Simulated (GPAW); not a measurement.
# HfO2 (Fm-3m) in GPAW: notebook

One crystal, HfO2, is run at these levels: PBE+D4, r2SCAN, PBE+D3(BJ); tasks: equation of state.

Program: GPAW 26.7.0. These are calculated values, not measurements. Logs are shortened: lines on timing, memory, paths and dates and some standing lists are left out, and cuts for length are marked. The log counts tension as positive stress, the text compression.

### Step 1. The crystal as given

The structure is cubic, space group Fm-3m (No. 225). Conventional cell: a = 5.115 Å, b = 5.115 Å, c = 5.115 Å, α = 90.00°, β = 90.00°, γ = 90.00°. Around Hf (site symmetry m-3m) lie 8 O at 2.21 Å. O (site symmetry -43m) has 4 Hf at 2.21 Å as nearest neighbours.

Measurements of this composition are mostly on another form, of space group No. 14.

### Step 2. Equation of state, PBE+D4

File run.py:

```python
from ase.calculators.mixing import SumCalculator
from ase.eos import EquationOfState
from ase.io import Trajectory, read
from ase.units import GPa
from dftd4.ase import DFTD4
from gpaw import GPAW, PW

atoms = read('HfO2.cif')

traj = Trajectory('eos.traj', 'w')
volumes, energies = [], []
for x in [0.94, 0.96, 0.98, 1.0, 1.02, 1.04, 1.06]:
    a = atoms.copy()
    a.set_cell(atoms.cell * x**(1 / 3), scale_atoms=True)
    calc = GPAW(mode=PW(800),
                xc='PBE',
                kpts={'size': (7, 7, 7), 'gamma': True},
                occupations={'name': 'fermi-dirac', 'width': 0.05},
                nbands=24,
                convergence={'density': 1e-05, 'energy': 1e-05},
                maxiter=150,
                txt=f'eos-{x:.2f}.txt')
    a.calc = SumCalculator([calc, DFTD4(method='pbe')])
    energies.append(a.get_potential_energy())
    volumes.append(a.get_volume())
    p = -a.get_stress()[:3].mean() / GPa
    calc.write(f'eos-{x:.2f}.gpw')
    traj.write(a)
    print(f'{x:.2f} {volumes[-1]:10.4f} A^3 {energies[-1]:14.6f} eV {p:9.3f} GPa', flush=True)

v0, e0, B = EquationOfState(volumes, energies, eos='birchmurnaghan').fit()
print(f'V0 = {v0:.4f} A^3, E0 = {e0:.6f} eV, B0 = {B / GPa:.2f} GPa')
```

File HfO2.cif:

```cif
data_HfO2
_cell_length_a 3.61685119
_cell_length_b 3.61685119
_cell_length_c 3.61685119
_cell_angle_alpha 60.00000000
_cell_angle_beta 60.00000000
_cell_angle_gamma 60.00000000
_space_group_name_H-M_alt 'P1'
_space_group_name_Hall 'P 1'
_space_group_IT_number 1
loop_
_space_group_symop_operation_xyz
'x,y,z'
loop_
_atom_site_label
_atom_site_type_symbol
_atom_site_symmetry_multiplicity
_atom_site_Wyckoff_symbol
_atom_site_fract_x
_atom_site_fract_y
_atom_site_fract_z
_atom_site_occupancy
Hf1 Hf 1 a 0.0000000000 0.0000000000 0.0000000000 1
O1 O 1 a 0.7500000000 0.7500000000 0.7500000000 1
O2 O 1 a 0.2500000000 0.2500000000 0.2500000000 1
```

Potentials or basis: GPAW PAW data sets (gpaw-data 1.2.1), pw.

Launch:

```bash
$ OMP_NUM_THREADS=1 python run.py
```

Log:

```text
__  _  _
 | _ |_)|_||  |
 |__||  | ||/\| - 26.7.0

Input parameters:
  mode=PW(ecut=800.0),
  convergence={'density': 1e-05, 'energy': 1e-05},
  kpts=MonkhorstPack(size=(7, 7, 7), gamma=True),
  maxiter=150,
  nbands=24,
  occupations=Occupations(name='fermi-dirac', width=0.05),
  xc=XC(name='PBE')

Diagonalizing LCAO Hamiltonian
Converting LCAO to pw mode

                      O

            O
       Hf

Atoms  # Å, Bohr magnetons
|   | symbol |        x |        y |        z |    initial magnetic moments |
|---|--------|----------|----------|----------|-----------------------------|
| 0 |     Hf | 0.000000 | 0.000000 | 0.000000 | ( 0.0000,  0.0000,  0.0000) |
| 1 |      O | 5.314526 | 3.068343 | 2.169646 | ( 0.0000,  0.0000,  0.0000) |
| 2 |      O | 1.771509 | 1.022781 | 0.723215 | ( 0.0000,  0.0000,  0.0000) |

Unit cell  # Å
| periodic |        x |        y |        z |  lengths |    angles |
|----------|----------|----------|----------|----------|-----------|
|      yes | 3.543017 | 0.000000 | 0.000000 | 3.543017 | 60.000000 |
|      yes | 1.771509 | 3.068343 | 0.000000 | 3.543017 | 60.000000 |
|      yes | 1.771509 | 1.022781 | 2.892861 | 3.543017 | 60.000000 |

Number of symmetries: 48
Symmetry operations  # r_c * U_cc + t_c -> r_c
|    | kind |            matrix            |
|----|------|------------------------------|
|  0 |  σ   |  1, 0, 0,  1, 0,-1,  1,-1, 0 |
|  1 |  C2  |  1, 0, 0,  1,-1, 0,  1, 0,-1 |
|  2 |  E   |  1, 0, 0,  0, 1, 0,  0, 0, 1 |
|  3 |  σ   |  1, 0, 0,  0, 0, 1,  0, 1, 0 |
|  4 |  C4  |  1, 0,-1,  1, 0, 0,  1,-1, 0 |
|  5 |  S6  |  1, 0,-1,  1,-1, 0,  1, 0, 0 |
|  6 |  σ   |  1, 0,-1,  0, 1,-1,  0, 0,-1 |
|  7 |  C3  |  1, 0,-1,  0, 0,-1,  0, 1,-1 |
|  8 |  S6  |  1,-1, 0,  1, 0, 0,  1, 0,-1 |
|  9 |  C4  |  1,-1, 0,  1, 0,-1,  1, 0, 0 |
| 10 |  C3  |  1,-1, 0,  0,-1, 1,  0,-1, 0 |
| 11 |  σ   |  1,-1, 0,  0,-1, 0,  0,-1, 1 |
| 12 |  σ   |  0, 1, 0,  1, 0, 0,  0, 0, 1 |
| 13 |  C4  |  0, 1, 0,  0, 1,-1, -1, 1, 0 |
| 14 |  C3  |  0, 1, 0,  0, 0, 1,  1, 0, 0 |
| 15 |  S6  |  0, 1, 0, -1, 1, 0,  0, 1,-1 |
| 16 |  C2  |  0, 1,-1,  1, 0,-1,  0, 0,-1 |
| 17 |  σ   |  0, 1,-1,  0, 1, 0, -1, 1, 0 |
| 18 |  S4  |  0, 1,-1,  0, 0,-1,  1, 0,-1 |
| 19 |  C4  |  0, 1,-1, -1, 1, 0,  0, 1, 0 |
| 20 |  C3  |  0, 0, 1,  1, 0, 0,  0, 1, 0 |
| 21 |  σ   |  0, 0, 1,  0, 1, 0,  1, 0, 0 |
| 22 |  S6  |  0, 0, 1,  0,-1, 1, -1, 0, 1 |
| 23 |  C4  |  0, 0, 1, -1, 0, 1,  0,-1, 1 |
| 24 |  S4  |  0, 0,-1,  1, 0,-1,  0, 1,-1 |
| 25 |  C3  |  0, 0,-1,  0, 1,-1,  1, 0,-1 |
| 26 |  C2  |  0, 0,-1,  0,-1, 0, -1, 0, 0 |
| 27 |  S6  |  0, 0,-1, -1, 0, 0,  0,-1, 0 |
| 28 |  S4  |  0,-1, 1,  1,-1, 0,  0,-1, 0 |
| 29 |  C4  |  0,-1, 1,  0, 0, 1, -1, 0, 1 |
| 30 |  C2  |  0,-1, 1,  0,-1, 0,  1,-1, 0 |
| 31 |  σ   |  0,-1, 1, -1, 0, 1,  0, 0, 1 |
| 32 |  C3  |  0,-1, 0,  1,-1, 0,  0,-1, 1 |
| 33 |  S6  |  0,-1, 0,  0, 0,-1, -1, 0, 0 |
| 34 |  S4  |  0,-1, 0,  0,-1, 1,  1,-1, 0 |
| 35 |  C2  |  0,-1, 0, -1, 0, 0,  0, 0,-1 |
| 36 |  C2  | -1, 1, 0,  0, 1, 0,  0, 1,-1 |
| 37 |  S6  | -1, 1, 0,  0, 1,-1,  0, 1, 0 |
| 38 |  S4  | -1, 1, 0, -1, 0, 1, -1, 0, 0 |
| 39 |  C3  | -1, 1, 0, -1, 0, 0, -1, 0, 1 |
| 40 |  S6  | -1, 0, 1,  0, 0, 1,  0,-1, 1 |
| 41 |  C2  | -1, 0, 1,  0,-1, 1,  0, 0, 1 |
| 42 |  C3  | -1, 0, 1, -1, 1, 0, -1, 0, 0 |
| 43 |  S4  | -1, 0, 1, -1, 0, 0, -1, 1, 0 |
| 44 |  C2  | -1, 0, 0,  0, 0,-1,  0,-1, 0 |
| 45 |  i   | -1, 0, 0,  0,-1, 0,  0, 0,-1 |
| 46 |  σ   | -1, 0, 0, -1, 1, 0, -1, 0, 1 |
| 47 |  C2  | -1, 0, 0, -1, 0, 1, -1, 1, 0 |

BZ-sampling:
  Number of BZ points: 343
  Number of IBZ points: 20

  Monkhorst-Pack size: [7, 7, 7]
  Monkhorst-Pack shift: [0, 0, 0]

K-points  # in reciprocal-cell coordinates
|     |                                coordinates |     weight |
|-----|--------------------------------------------|------------|
|   0 | (  0.00000000,   0.00000000,   0.00000000) | 0.00291545 |
|   1 | (  0.14285714,   0.14285714,   0.00000000) | 0.01749271 |
|   2 | (  0.14285714,   0.14285714,   0.14285714) | 0.02332362 |
|   3 | (  0.28571429,   0.14285714,   0.14285714) | 0.03498542 |
|   4 | (  0.28571429,   0.28571429,   0.00000000) | 0.01749271 |
|   5 | (  0.28571429,   0.28571429,   0.14285714) | 0.06997085 |
|   6 | (  0.28571429,   0.28571429,   0.28571429) | 0.02332362 |
|   7 | (  0.42857143,  -0.28571429,  -0.28571429) | 0.03498542 |
|   8 | (  0.42857143,   0.28571429,  -0.42857143) | 0.13994169 |
|   9 | (  0.42857143,   0.28571429,  -0.28571429) | 0.06997085 |
| ... |                                            |            |
|  19 | (  0.42857143,   0.42857143,   0.42857143) | 0.02332362 |

Plane wave coefficients: 1639
Cutoff: 800.0 eV

Spin-components: 1 (collinear spins)
Bands:           24
Projectors:      16
Spin-degeneracy: 2
Datatype:        complex128

Parallelization:
  kpt:    1
  domain: 1
  band:   1

Density:
  Valence electrons: 24.0
  Components: 1
  Grid points: [24 24 24]
  Charge: 0.0  # |e|

Potential:
  Grid points: [24 24 24]

species:
  Hf:
    name:    Hafnium
    Z:       72.0
    valence: 12
    core:    60
    charge:  0.0  # [|e|]
    compensation charges:
      type: gauss
      rc: 0.41  # [Å]
      lmax: 2
    cutoffs:
      filter: 2.36  # [Å]
      core: 4.02  # [Å]
    projectors
    | kind |    occ | energy [eV] | rcut [Å] |
    |------|--------|-------------|----------|
    |   5s |  2.000 |     -66.831 |    1.397 |
    |   6s |  2.000 |      -5.097 |    1.397 |
    |   5p |  6.000 |     -35.599 |    1.307 |
    |   6p |  0.000 |      -1.401 |    1.307 |
    |   5d |  2.000 |      -2.699 |    1.334 |
    |    d |        |      24.513 |    1.334 |

    Using partial waves for Hf as LCAO basis

  O:
    name:    Oxygen
    Z:       8.0
    valence: 6
    core:    2
    charge:  0.0  # [|e|]
    compensation charges:
      type: gauss
      rc: 0.21  # [Å]
      lmax: 2
    cutoffs:
      filter: 1.17  # [Å]
      core: 0.83  # [Å]
    projectors
    | kind |    occ | energy [eV] | rcut [Å] |
    |------|--------|-------------|----------|
    |   2s |  2.000 |     -23.961 |    0.688 |
    |   2p |  4.000 |      -9.029 |    0.598 |
    |    s |        |       3.251 |    0.688 |
    |    p |        |      18.182 |    0.598 |
    |    d |        |       0.000 |    0.619 |

    Using partial waves for O as LCAO basis

Reference energy: -413967.819878  # eV

eigensolver:
  PPCG
  Converge bands: occupied
  niter=2

density mixing:
  MSR1-Mixer
  Pratt-step length: 0.05
  Maximum mixing coefficient: 0.75
  Old densities: 10
  SVD Regularization: 0.005
  Good broyden scale: 1.0
  Trust region scale: 1.0
  Backstep threshold: 4.0
  History deletion threshold: 6.0
  Fourier metric: weight=20.0, sigma=0.015

occupation numbers:
  Fermi-Dirac:
    width: 0.0500  # eV

poisson solver:
  ecut: 6400.0  # eV

xc functional:
  name: PBE with 2 nearest neighbor stencil

convergence criteria:
- Maximum integral of absolute [dens]ity change: 1e-05 electrons / valence electron
- Maximum [total energy] change in last 3 cyles: 1e-05 eV / valence electron
- Maximum integral of absolute [eigenst]ate change: 4e-08 eV^2 / valence electron
maximum number of iterations: 150

SCF iterations
|iter     | |      energy | eigst |  dens |
|---------|-|-------------|-------|-------|
|iter:   1| |  -32.131763 | +0.07 |       |
|iter:   2| |  -31.017081 | -2.16 | -0.81 |
|iter:   3| |  -28.043712 | -1.08 | -0.86 |
|iter:   4| |  -28.042864 | -2.71 | -1.47 |
|iter:   5| |  -28.053075 | -3.22 | -1.73 |
|iter:   6| |  -28.052888 | -5.20 | -2.87 |
|iter:   7| |  -28.052912c| -6.01 | -3.35 |
|iter:   8| |  -28.052915c| -7.07 | -3.84 |
|iter:   9| |  -28.052915c| -7.70c| -4.78 |
|iter:  10| |  -28.052915c| -8.52c| -5.47c|

Converged in 10 steps
Energy contributions relative to reference atoms: (reference = -413967.819878)

Energy contributions:
  Kinetic:          33.600638
  Coulomb:         -35.601084
  Zero:              0.332651
  External:          0.000000
  Xc:              -26.385120
  Entropy:          -0.000000
  Spinorbit:         0.000000
  ----------------------------
  Free energy:     -28.052915
  Extrapolated:    -28.052915

dipole moment: (-25.797370, -14.894118, -10.531732)  # |e|*Ang

Fermi level: 9.826
Eigenvalues  # (at kpt = [0.000, 0.000, 0.000])
| band index |      eig [eV] | occ [0-2] |
|------------|---------------|-----------|
|          0 |       -51.950 |     2.000 |
|        ... |               |           |
|          4 |       -10.020 |     2.000 |
|          5 |        -6.808 |     2.000 |
|          6 |         3.331 |     2.000 |
|          7 |         3.331 |     2.000 |
|          8 |         3.331 |     2.000 |
|          9 |         8.282 |     2.000 |
[... 8 lines left out ...]
|         18 |        23.399 |     0.000 |
|         19 |        23.399 |     0.000 |
|        ... |               |           |
|         23 |        34.355 |     0.000 |

Gap: 4.041 eV
Transition (v -> c):
  (s=0, k=15, n=11, [0.43, 0.43, -0.14]) -> (s=0, k=0, n=12, [0.00, 0.00, 0.00])
Direct/indirect transitions are different
Direct gap: 4.261 eV
Transition at: (s=0, k=15, n=11, [0.43, 0.43, -0.14])

Stress tensor  # eV/Ang^3
|         x |         y |         z |
|-----------|-----------|-----------|
| -0.088708 |  0.000000 |  0.000000 |
|  0.000000 | -0.088708 |  0.000000 |
|  0.000000 |  0.000000 | -0.088708 |

# Writing to eos-0.94.gpw (mode='')
```

Run time: 2.4 min. Hardware: 1 thread of Arm Neoverse V1, shared host; peak memory 0.27 GiB.

Results:

- Equilibrium volume: 10.89 Å³/atom
- Bulk modulus: 259 GPa
- Pressure derivative of the bulk modulus: 4.4

Energy against volume, from the lowest point:
| volume (Å³/atom) | energy (meV/atom) |
| --- | --- |
| 10.483 | 13.02 |
| 10.706 | 2.45 |
| 10.929 | 0.00 |
| 11.152 | 4.78 |
| 11.375 | 16.04 |
| 11.598 | 33.10 |
| 11.821 | 55.42 |

### Step 3. Equation of state, r2SCAN

Edit run.py of step 2 so:

```diff
@@ -1,2 +1 @@
-from ase.calculators.mixing import SumCalculator
 from ase.eos import EquationOfState
@@ -4,6 +3,5 @@
 from ase.units import GPa
-from dftd4.ase import DFTD4
 from gpaw import GPAW, PW
 
-atoms = read('HfO2.cif')
+atoms = read('POSCAR')
 
@@ -15,3 +13,3 @@
     calc = GPAW(mode=PW(800),
-                xc='PBE',
+                xc='MGGA_X_R2SCAN+MGGA_C_R2SCAN',
                 kpts={'size': (7, 7, 7), 'gamma': True},
@@ -22,4 +20,4 @@
                 txt=f'eos-{x:.2f}.txt')
-    a.calc = SumCalculator([calc, DFTD4(method='pbe')])
-    energies.append(a.get_potential_energy())
+    a.calc = calc
+    energies.append(a.get_potential_energy(force_consistent=True))
     volumes.append(a.get_volume())
```

File POSCAR:

```
HfO2
1.0
    0.0000000000      2.5575000000      2.5575000000
    2.5575000000      0.0000000000      2.5575000000
    2.5575000000      2.5575000000      0.0000000000
Hf O
1 2
Direct
    0.0000000000      0.0000000000      0.0000000000
    0.7500000000      0.7500000000      0.7500000000
    0.2500000000      0.2500000000      0.2500000000
```

Potentials or basis: GPAW PAW data sets (gpaw-data 1.2.1), pw.

Launch:

```bash
$ OMP_NUM_THREADS=1 python run.py
```

Log:

```text
__  _  _
 | _ |_)|_||  |
 |__||  | ||/\| - 26.7.0

Input parameters:
  mode=PW(ecut=800.0),
  convergence={'density': 1e-05, 'energy': 1e-05},
  kpts=MonkhorstPack(size=(7, 7, 7), gamma=True),
  maxiter=150,
  nbands=24,
  occupations=Occupations(name='fermi-dirac', width=0.05),
  xc=XC(name='MGGA_X_R2SCAN+MGGA_C_R2SCAN')

Diagonalizing LCAO Hamiltonian
Converting LCAO to pw mode

                   O

           O

       Hf

Atoms  # Å, Bohr magnetons
|   | symbol |        x |        y |        z |    initial magnetic moments |
|---|--------|----------|----------|----------|-----------------------------|
| 0 |     Hf | 0.000000 | 0.000000 | 0.000000 | ( 0.0000,  0.0000,  0.0000) |
| 1 |      O | 3.757937 | 3.757937 | 3.757937 | ( 0.0000,  0.0000,  0.0000) |
| 2 |      O | 1.252646 | 1.252646 | 1.252646 | ( 0.0000,  0.0000,  0.0000) |

Unit cell  # Å
| periodic |        x |        y |        z |  lengths |    angles |
|----------|----------|----------|----------|----------|-----------|
|      yes | 0.000000 | 2.505291 | 2.505291 | 3.543017 | 60.000000 |
|      yes | 2.505291 | 0.000000 | 2.505291 | 3.543017 | 60.000000 |
|      yes | 2.505291 | 2.505291 | 0.000000 | 3.543017 | 60.000000 |

Number of symmetries: 48
Symmetry operations  # r_c * U_cc + t_c -> r_c
|    | kind |            matrix            |
|----|------|------------------------------|
|  0 |  σ   |  1, 0, 0,  1, 0,-1,  1,-1, 0 |
|  1 |  C2  |  1, 0, 0,  1,-1, 0,  1, 0,-1 |
|  2 |  E   |  1, 0, 0,  0, 1, 0,  0, 0, 1 |
[... 171 lines left out ...]
convergence criteria:
- Maximum integral of absolute [dens]ity change: 1e-05 electrons / valence electron
- Maximum [total energy] change in last 3 cyles: 1e-05 eV / valence electron
- Maximum integral of absolute [eigenst]ate change: 4e-08 eV^2 / valence electron
maximum number of iterations: 150

SCF iterations
|iter     | |      energy | eigst |  dens |
|---------|-|-------------|-------|-------|
|iter:   1| |  -55.341550 | +0.06 |       |
|iter:   2| |  -46.523001 | -1.56 | -0.81 |
|iter:   3| |  -44.075924 | -0.82 | -0.85 |
|iter:   4| |  -43.932848 | -1.70 | -1.33 |
|iter:   5| |  -43.947243 | -2.84 | -1.70 |
|iter:   6| |  -43.946235 | -4.58 | -2.62 |
|iter:   7| |  -43.946253 | -5.68 | -3.23 |
|iter:   8| |  -43.946256c| -7.03 | -3.81 |
|iter:   9| |  -43.946256c| -8.22c| -4.61 |
|iter:  10| |  -43.946256c| -9.03c| -5.60c|

Converged in 10 steps
Energy contributions relative to reference atoms: (reference = -413967.819878)

Energy contributions:
  Kinetic:          39.401963
  Coulomb:         -40.336805
  Zero:              0.149255
  External:          0.000000
  Xc:              -43.160669
  Entropy:          -0.000000
  Spinorbit:         0.000000
  ----------------------------
  Free energy:     -43.946256
  Extrapolated:    -43.946256

dipole moment: (-18.199053, -18.199053, -18.199053)  # |e|*Ang

Fermi level: 10.499
Eigenvalues  # (at kpt = [0.000, 0.000, 0.000])
| band index |      eig [eV] | occ [0-2] |
|------------|---------------|-----------|
|          0 |       -54.027 |     2.000 |
|        ... |               |           |
|          4 |       -11.375 |     2.000 |
|          5 |        -8.207 |     2.000 |
|          6 |         2.855 |     2.000 |
|          7 |         2.855 |     2.000 |
|          8 |         2.855 |     2.000 |
|          9 |         7.883 |     2.000 |
[... 8 lines left out ...]
|         18 |        23.849 |     0.000 |
|         19 |        23.849 |     0.000 |
|        ... |               |           |
|         23 |        35.036 |     0.000 |

Gap: 4.574 eV
Transition (v -> c):
  (s=0, k=15, n=11, [0.43, 0.43, -0.14]) -> (s=0, k=0, n=12, [0.00, 0.00, 0.00])
Direct/indirect transitions are different
Direct gap: 4.757 eV
Transition at: (s=0, k=15, n=11, [0.43, 0.43, -0.14])

Stress tensor  # eV/Ang^3
|         x |         y |         z |
|-----------|-----------|-----------|
| -0.052314 |  0.000000 |  0.000000 |
|  0.000000 | -0.052314 |  0.000000 |
|  0.000000 |  0.000000 | -0.052314 |

# Writing to eos-0.94.gpw (mode='')
```

It took 6.5 min on 1 thread of Arm Neoverse V1, shared host; peak memory 1 GiB.

Results:

```
Equilibrium volume : 10.79 Å³/atom (rough: see the caveat)
Bulk modulus       : 276 GPa (rough)
```

Energy against volume, from the lowest point:
```csv
volume (Å³/atom),energy (meV/atom)
10.483,7.51
10.706,0.00
10.929,0.79
11.152,9.00
11.375,23.84
11.598,44.64
11.821,70.73
```

Caveat: the PAW data sets were made with another functional, which shifts forces and pressure a little.

[end of part 1 of 2]
